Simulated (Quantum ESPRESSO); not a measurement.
# BiO (R3m) in Quantum ESPRESSO: reference runs

How does BiO come out in PBE? The cell is run as given and disturbed.

All numbers are computed with Quantum ESPRESSO 7.5; they aren't measurements. Logs are shortened: lines on timing, memory, paths and dates and some standing lists are left out, and cuts for length are marked.

## Step 1: The crystal as given

It takes space group R3m (No. 160, trigonal). The conventional cell has a = 4.000 Å, b = 4.000 Å, c = 9.367 Å, α = 90.00°, β = 90.00°, γ = 120.00°. Around Bi (site symmetry 3m) lie 4 O at 2.41 to 2.44 Å. O (site symmetry 3m) is surrounded by 4 Bi at 2.41 to 2.44 Å.

The cell comes from a database or a generator and needn't be the stable form of this composition.

## Step 2: Single point, PBE

The input, pw.in:

```
&CONTROL
  calculation = 'scf'
  prefix = 'pwscf'
  outdir = './tmp'
  pseudo_dir = './pseudo'
  tprnfor = .true.
  tstress = .true.
  disk_io = 'low'
/
&SYSTEM
  ibrav = 0
  nat = 2
  ntyp = 2
  ecutwfc = 55
  ecutrho = 440
  nbnd = 17
  occupations = 'smearing'
  smearing = 'fd'
  degauss = 0.00367493
/
&ELECTRONS
  conv_thr = 4d-10
  electron_maxstep = 120
  mixing_beta = 0.5
/
ATOMIC_SPECIES
Bi   208.9804 Bi_pbe_v1.uspp.F.UPF
O     15.9990 O.pbe-n-kjpaw_psl.0.1.UPF
CELL_PARAMETERS angstrom
   1.9998985427    1.1546419620    3.1223286876
  -1.9998985427    1.1546419620    3.1223286876
   0.0000000000   -2.3092839240    3.1223286876
ATOMIC_POSITIONS crystal
Bi     0.0072720000    0.0072720000    0.0072720000
O      0.2677280000    0.2677280000    0.2677280000
K_POINTS automatic
8 8 8 0 0 0
```

The input, pp_density.in:

```
&INPUTPP
  prefix = 'pwscf'
  outdir = './tmp'
  filplot = 'density.dat'
  plot_num = 0
/
&PLOT
  nfile = 1
  filepp(1) = 'density.dat'
  iflag = 3
  output_format = 6
  fileout = 'density.cube'
/
```

The input, pp_potential.in:

```
&INPUTPP
  prefix = 'pwscf'
  outdir = './tmp'
  filplot = 'potential.dat'
  plot_num = 11
/
&PLOT
  nfile = 1
  filepp(1) = 'potential.dat'
  iflag = 3
  output_format = 6
  fileout = 'potential.cube'
/
```

Potentials or basis: SSSP 1.3 efficiency PBE.

The run is started by

```
> OMP_NUM_THREADS=1 pw.x -in pw.in > pw.out
> OMP_NUM_THREADS=1 pp.x -in pp_density.in > pp_density.out
> OMP_NUM_THREADS=1 pp.x -in pp_potential.in > pp_potential.out
```

pw.out:

```text
This program is part of the open-source Quantum ESPRESSO suite
     for quantum simulation of materials; please cite
         "P. Giannozzi et al., J. Phys.:Condens. Matter 21 395502 (2009);
         "P. Giannozzi et al., J. Phys.:Condens. Matter 29 465901 (2017);
         "P. Giannozzi et al., J. Chem. Phys. 152 154105 (2020);
     in publications or presentations arising from this work. More details at

     file O.pbe-n-kjpaw_psl.0.1.UPF: wavefunction(s)  2P renormalized
     Message from routine setup:
     using ibrav=0 with symmetry is DISCOURAGED, use correct ibrav instead

     G-vector sticks info
     --------------------
     sticks:   dense  smooth     PW     G-vecs:    dense   smooth      PW
     Sum        1673     833    257                45513    16077    2793

     Using Slab Decomposition

     bravais-lattice index     =            0
     lattice parameter (alat)  =       7.3388  a.u.
     unit-cell volume          =     291.9320 (a.u.)^3
     number of atoms/cell      =            2
     number of atomic types    =            2
     number of electrons       =        21.00
     number of Kohn-Sham states=           17
     kinetic-energy cutoff     =      55.0000  Ry
     charge density cutoff     =     440.0000  Ry
     scf convergence threshold =      4.0E-10
     mixing beta               =       0.5000
     number of iterations used =            8  plain     mixing
     Exchange-correlation= SLA  PW   PBX  PBC
                           (   1   4   3   4   0   0   0)

     celldm(1)=   7.338789  celldm(2)=   0.000000  celldm(3)=   0.000000
     celldm(4)=   0.000000  celldm(5)=   0.000000  celldm(6)=   0.000000

     crystal axes: (cart. coord. in units of alat)
               a(1) = (   0.514971   0.297318   0.803994 )
               a(2) = (  -0.514971   0.297318   0.803994 )
               a(3) = (   0.000000  -0.594637   0.803994 )

     reciprocal axes: (cart. coord. in units 2 pi/alat)
               b(1) = (  0.970929  0.560566  0.414597 )
               b(2) = ( -0.970929  0.560566  0.414597 )
               b(3) = ( -0.000000 -1.121133  0.414597 )

     PseudoPot. # 1 for Bi read from file:
     Bi_pbe_v1.uspp.F.UPF
     Pseudo is Ultrasoft + core correction, Zval = 15.0
     Generated by new atomic code, or converted to UPF format
     Using radial grid of  899 points,  6 beta functions with:
                l(1) =   0
                l(2) =   0
                l(3) =   1
                l(4) =   1
                l(5) =   2
                l(6) =   2
     Q(r) pseudized with  6 coefficients,  rinner =    1.000   1.000   1.000
                                                       1.000   1.000

     PseudoPot. # 2 for O  read from file:
     O.pbe-n-kjpaw_psl.0.1.UPF
     Pseudo is Projector augmented-wave + core cor, Zval =  6.0
     Generated using "atomic" code by A. Dal Corso  v.5.0.99 svn rev. 10869
     Shape of augmentation charge: BESSEL
     Using radial grid of 1095 points,  4 beta functions with:
                l(1) =   0
                l(2) =   0
                l(3) =   1
                l(4) =   1
     Q(r) pseudized with 0 coefficients

     atomic species   valence    mass     pseudopotential
     Bi               15.00   208.98040     Bi( 1.00)
     O                 6.00    15.99900     O ( 1.00)

      6 Sym. Ops. (no inversion) found

   Cartesian axes

     site n.     atom                  positions (alat units)
         1        Bi     tau(   1) = (   0.0000000  -0.0000000   0.0175399  )
         2        O      tau(   2) = (  -0.0000000   0.0000000   0.6457555  )

     number of k points=    65  Fermi-Dirac smearing, width (Ry)=  0.0037
                       cart. coord. in units 2pi/alat
        k(    1) = (   0.0000000   0.0000000   0.0000000), wk =   0.0039062
        k(    2) = (  -0.0000000  -0.1401416   0.0518246), wk =   0.0234375
        k(    3) = (  -0.0000000  -0.2802831   0.1036491), wk =   0.0234375
        k(    4) = (  -0.0000000  -0.4204247   0.1554737), wk =   0.0234375
        k(    5) = (   0.0000000   0.5605663  -0.2072983), wk =   0.0117188
        k(    6) = (  -0.1213662  -0.0700708   0.1036491), wk =   0.0234375
[... 57 lines left out ...]
        k(   64) = (   0.8495631   0.3503539  -0.2072983), wk =   0.0234375
        k(   65) = (   0.0000000   0.0000000  -0.6218948), wk =   0.0039062

     Dense  grid:    45513 G-vectors     FFT dimensions: (  50,  50,  50)

     Smooth grid:    16077 G-vectors     FFT dimensions: (  36,  36,  36)

     Check: negative core charge=   -0.000002

     Initial potential from superposition of free atoms

     starting charge      20.0000, renormalised to      21.0000

     negative rho (up, down):  4.304E-02 0.000E+00
     Starting wfcs are   13 randomized atomic wfcs +    4 random wfcs

     Self-consistent Calculation

     iteration #  1     ecut=    55.00 Ry     beta= 0.50
     Davidson diagonalization with overlap
     ethr =  1.00E-02,  avg # of iterations =  6.0

     negative rho (up, down):  3.965E-02 0.000E+00

     total energy              =    -226.68643007 Ry
     estimated scf accuracy    <       0.60642962 Ry

     iteration #  2     ecut=    55.00 Ry     beta= 0.50
     Davidson diagonalization with overlap
     ethr =  2.89E-03,  avg # of iterations =  2.0

     negative rho (up, down):  4.032E-02 0.000E+00

     total energy              =    -226.75320044 Ry
     estimated scf accuracy    <       0.54895187 Ry

     iteration #  3     ecut=    55.00 Ry     beta= 0.50
     Davidson diagonalization with overlap
     ethr =  2.61E-03,  avg # of iterations =  2.0

     negative rho (up, down):  4.024E-02 0.000E+00

     total energy              =    -226.86620654 Ry
     estimated scf accuracy    <       0.03643600 Ry

     iteration #  4     ecut=    55.00 Ry     beta= 0.50
     Davidson diagonalization with overlap
     ethr =  1.74E-04,  avg # of iterations =  2.0
[... 46 lines left out ...]
     negative rho (up, down):  4.050E-02 0.000E+00

     total energy              =    -226.87155952 Ry
     estimated scf accuracy    <          1.8E-09 Ry

     iteration # 10     ecut=    55.00 Ry     beta= 0.50
     Davidson diagonalization with overlap
     ethr =  8.46E-12,  avg # of iterations =  3.4

     negative rho (up, down):  4.050E-02 0.000E+00

     total energy              =    -226.87155952 Ry
     estimated scf accuracy    <          4.1E-10 Ry

     iteration # 11     ecut=    55.00 Ry     beta= 0.50
     Davidson diagonalization with overlap
     ethr =  1.94E-12,  avg # of iterations =  2.0

     negative rho (up, down):  4.050E-02 0.000E+00

     End of self-consistent calculation

          k = 0.0000 0.0000 0.0000 (  2029 PWs)   bands (ev):

   -13.8384 -13.8384 -13.8197 -13.8015 -13.8015  -9.6067  -0.3140   5.6875
     5.6875   5.9449  12.1491  12.1491  12.4483  15.3923  20.0257  20.0257
    20.4355

          k =-0.0000-0.1401 0.0518 (  2018 PWs)   bands (ev):

   -13.8470 -13.8346 -13.8169 -13.8014 -13.8002  -9.5166  -0.4669   5.6031
     5.7079   5.8682  11.3255  12.2861  12.4709  16.5091  19.4331  19.5348
    20.0127

          k =-0.0000-0.2803 0.1036 (  2011 PWs)   bands (ev):

   -13.8695 -13.8290 -13.8154 -13.7975 -13.7896  -9.2856  -0.8516   5.4122
     5.6486   5.7032  10.4590  12.5357  12.5741  17.0781  19.0418  19.7099
    20.1368

          k =-0.0000-0.4204 0.1555 (  2005 PWs)   bands (ev):

   -13.8923 -13.8288 -13.8180 -13.7883 -13.7744  -9.0318  -1.2642   5.2367
     5.4701   5.5441  10.2316  12.5496  12.7940  16.7854  18.9972  19.9496
    20.5750

          k = 0.0000 0.5606-0.2073 (  2010 PWs)   bands (ev):

   -13.9018 -13.8296 -13.8194 -13.7834 -13.7677  -8.9185  -1.4451   5.1678
     5.3771   5.4738  10.2470  12.5428  12.8634  16.6752  19.0894  20.0416
    20.4603
[... 201 lines left out ...]
   -13.9049 -13.8212 -13.8055 -13.7947 -13.7746  -8.8976  -1.3449   4.1478
     5.1580   6.9193   9.9930  11.6824  12.8251  16.8514  19.3123  20.3095
    22.1675

          k = 0.6068 0.3504-0.3628 (  2005 PWs)   bands (ev):

   -13.9437 -13.8240 -13.7895 -13.7735 -13.7680  -8.7187  -1.3948   4.3469
     4.4249   7.1948   8.5965  12.6242  13.1080  15.0937  19.1549  22.6435
    23.3589

          k = 0.6068 0.2102-0.3109 (  2014 PWs)   bands (ev):

   -13.9405 -13.8227 -13.7894 -13.7801 -13.7660  -8.6828  -1.4652   4.1379
     4.3907   7.5130   8.7368  12.2502  13.0630  15.3360  19.4472  21.8900
    23.2531

          k = 0.6068 0.0701-0.2591 (  2025 PWs)   bands (ev):

   -13.9230 -13.8187 -13.7997 -13.7914 -13.7672  -8.7196  -1.4751   3.8392
     4.6776   7.5472   9.5857  11.4190  12.9651  16.0421  20.1202  20.6233
    22.8033

          k = 0.6068-0.0701-0.2073 (  2022 PWs)   bands (ev):

   -13.9092 -13.8230 -13.8056 -13.7943 -13.7689  -8.8046  -1.4621   3.9502
     5.0784   7.0209  10.2078  11.3992  12.8288  16.8349  19.3216  20.3075
    22.2888

          k = 0.4855 0.2803-0.2591 (  2007 PWs)   bands (ev):

   -13.9427 -13.8232 -13.7836 -13.7757 -13.7731  -8.7250  -1.4469   4.3943
     4.4283   7.2632   8.6005  12.6387  13.1693  15.0494  19.1790  22.7621
    23.5764

          k = 0.4855 0.1401-0.2073 (  2013 PWs)   bands (ev):

   -13.9258 -13.8193 -13.7945 -13.7865 -13.7733  -8.8150  -1.3799   4.2434
     4.7207   7.2663   9.0993  12.1799  12.9929  15.7127  19.6057  21.3294
    23.3280

          k = 0.3641 0.2102-0.1555 (  2015 PWs)   bands (ev):

   -13.9138 -13.8164 -13.7976 -13.7863 -13.7857  -8.9775  -1.2089   4.7437
     4.8006   6.8934   9.2705  12.4375  12.9303  15.8207  19.4404  21.8115
    22.5503

          k =-0.0000 0.0000 0.3109 (  1997 PWs)   bands (ev):

   -13.8624 -13.8268 -13.8268 -13.7936 -13.7936  -9.2650  -0.6544   5.4084
     5.4084   5.6104  10.5002  12.3296  12.3296  16.9067  19.2984  19.2984
    20.3019

          k =-0.0000-0.1401 0.3628 (  1998 PWs)   bands (ev):
[... 85 lines left out ...]
   -13.9122 -13.8194 -13.8083 -13.7845 -13.7789  -8.7657  -1.2256   3.8216
     4.8743   6.7727  10.2887  11.0861  12.7907  16.8392  19.7929  20.0251
    22.2461

          k = 0.8496 0.4905-0.2591 (  1993 PWs)   bands (ev):

   -13.9061 -13.8270 -13.8230 -13.7786 -13.7703  -8.8517  -1.0847   4.2882
     5.0216   6.0070  10.3764  11.8087  12.4816  17.0361  18.7679  20.1023
    21.5494

          k = 0.8496 0.3504-0.2073 (  1994 PWs)   bands (ev):

   -13.9118 -13.8237 -13.8115 -13.7842 -13.7725  -8.7757  -1.1897   3.9279
     4.8008   6.6662  10.3536  11.1468  12.7196  17.0426  19.0200  20.4031
    22.2718

          k = 0.0000 0.0000-0.6219 (  1970 PWs)   bands (ev):

   -13.9043 -13.8299 -13.8299 -13.7707 -13.7707  -8.8775  -1.0505   4.8987
     5.1605   5.1605  10.4562  12.3366  12.3366  16.3860  19.7336  19.7336
    20.5777

     the Fermi energy is    10.0695 ev

!    total energy              =    -226.87155952 Ry
     estimated scf accuracy    <          1.7E-10 Ry
     smearing contrib. (-TS)   =      -0.00081358 Ry
     internal energy E=F+TS    =    -226.87074594 Ry

     The total energy is F=E-TS. E is the sum of the following terms:
     one-electron contribution =     -62.75999197 Ry
     hartree contribution      =      44.79299678 Ry
     xc contribution           =     -71.96145950 Ry
     ewald contribution        =    -127.40135491 Ry
     one-center paw contrib.   =      -9.54093634 Ry

     convergence has been achieved in  11 iterations

     negative rho (up, down):  4.050E-02 0.000E+00

     Forces acting on atoms (cartesian axes, Ry/au):

     atom    1 type  1   force =     0.00000000   -0.00000000    0.00056752
     atom    2 type  2   force =    -0.00000000    0.00000000   -0.00056752

     Total force =     0.000803     Total SCF correction =     0.000001

     Computing stress (Cartesian axis) and pressure

     negative rho (up, down):  4.050E-02 0.000E+00
          total   stress  (Ry/bohr**3)                   (kbar)     P=        2.06
   0.00001433   0.00000000   0.00000000            2.11        0.00        0.00
  -0.00000000   0.00001433  -0.00000000           -0.00        2.11       -0.00
  -0.00000000  -0.00000000   0.00001339           -0.00       -0.00        1.97

=------------------------------------------------------------------------------=
   JOB DONE.
=------------------------------------------------------------------------------=
```

Run time: 33 s. Hardware: 1 thread of Intel Xeon Platinum 8488C (Sapphire Rapids), shared host; peak memory 0.24 GiB.

What came out:

```
Free energy            : -3086.7448 eV
Pressure               : 0.2 GPa
Largest force          : 0.015 eV/Å
Band gap on the k mesh : none (metal or under the smearing width)
```

Forces in eV/Å, atoms in the order of the input:
```
Bi   0.000  0.000  0.015
O    0.000  0.000 -0.015
```

Caveat: spin-orbit coupling is left out, which moves the levels of the heavy elements; an odd number of electrons without spin polarisation forces a metal; a magnetic or distorted state may lie lower.

(Part 1 of 2 ends here.)
